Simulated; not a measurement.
# HfOs under changes of volume

One of the cells (16.990 Å³/atom); the others are scaled copies at fixed shape and fractional positions:

```
CELL_PARAMETERS angstrom
3.23900 0.00000 0.00000
0.00000 3.23900 0.00000
0.00000 0.00000 3.23900
ATOMIC_POSITIONS crystal
Os 0.50000 0.50000 0.50000
Hf 0.00000 0.00000 0.00000
```

```yaml
Program: an electronic-structure code
Functional: PBE
Potentials_or_basis: built-in PAW
Cutoff: "420 eV (not typed: the program's choice for these potentials)"
k_mesh: 8 × 8 × 8
Occupations: fermi-dirac, width 0.05 eV
Spin: no spin polarisation
```

```tsv
volume (Å³/atom)	energy over the lowest point (meV/atom)	pressure (GPa)
15.971	?	?
16.311	45.90	15.1
16.651	19.58	9.6
16.990	4.61	4.5
17.330	0.00	-0.1
17.670	4.68	-4.2
18.010	17.64	-7.9
```

Q: What does the run at 15.971 Å³/atom give?

A: Energy over the lowest point 84.47 meV/atom; pressure 21.2 GPa.

Worked out: A Birch-Murnaghan fit of order 3 (a polynomial in V^(-2/3)) to the other rows has its minimum at 17.32 Å³/atom with B0 = V·E''(V) = 223 GPa and B' = 4.3. It gives 85.02 meV/atom at 15.971 Å³/atom, against the run's 84.47, and -dE/dV = 21.6 GPa, against 21.2.

Energies are extrapolated to zero smearing.

Cost: 7 timed runs behind this (PBE single point; inputs of 2 atoms) took 0.74 to 1 s of wall time each (median 0.75 s), on 2 threads of Intel Xeon Platinum 8488C (Sapphire Rapids). Launch command: `dft run input.yaml --threads 2 --pin off --max-ram 5120MiB --backend cpu --events-out ev --progress --plain --runs-dir out`. The hosts were shared with other jobs. The program was a development build.
